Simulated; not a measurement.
SnCl₂: do the settings matter for the field gradients?

Cell: a Materials Project structure (computed, not necessarily an observed phase), atoms as given.

Space group Pnma (No. 62); a = 8.0636, b = 4.2895, c = 9.6226 Å.

| site | Wyckoff | site symmetry | x | y | z |
| --- | --- | --- | --- | --- | --- |
| Sn | 4c | .m. | 0.7734 | 0.7500 | 0.5626 |
| Cl5 | 4c | .m. | 0.5220 | 0.2500 | 0.8527 |
| Cl6 | 4c | .m. | 0.1444 | 0.2500 | 0.0785 |

One atom of each set is listed.

Reference run. Computed with an electronic-structure code: DFT, PBE, plane waves and PAW, scalar-relativistic, 420 eV cutoff, Γ-centred 4×7×3 k-points, Fermi–Dirac smearing 0.02 eV.

(1) The input is changed as follows: `scf.occupations.width`: 0.02 → 0.001; `hamiltonian.xc`: pbe → rpbe; `hamiltonian.dispersion`: not typed → d4. What happens to V_zz (10²¹ V/m²) and η?

Results:

(1) 

| site | V_zz reference | η reference | V_zz changed | η changed |
| --- | --- | --- | --- | --- |
| Sn | -8.86 | 0.67 | -9.15 | 0.66 |
| Cl5 | 7.35 | 0.09 | 7.44 | 0.08 |
| Cl6 | -8.24 | 0.54 | -8.30 | 0.54 |

The largest change of V_zz is on Sn, from -8.86 to -9.15. In per cent, |V_zz| changes by +3 on Sn, +1 on Cl (all sites that start above 0.5). The dispersion term itself leaves the density as it is. The gap of 3.1 eV is far wider than the smearing, so the levels stay full or empty whatever the smearing's form; with a small gap this would fail. At these positions the changed run has forces up to 0.3 eV/Å, so its atoms aren't at their own equilibrium. SCF iterations: 6 and 7. New warnings: dispersion switch in reach.

On the reference run: Without spin–orbit coupling (the program notes it for Sn) the gradients can shift by some per cent, and by up to a factor of two, as the program warns.

Two timed runs behind this (inputs of 12 atoms) needed 43 s of wall time each, on one thread of Arm Neoverse V2. Launch command: `dft run input.yaml --threads 1 --pin off --max-ram 2560MiB --backend cpu --events-out ev --progress --plain --runs-dir out`. The hosts were shared, so the times are rough. The program was a development build.
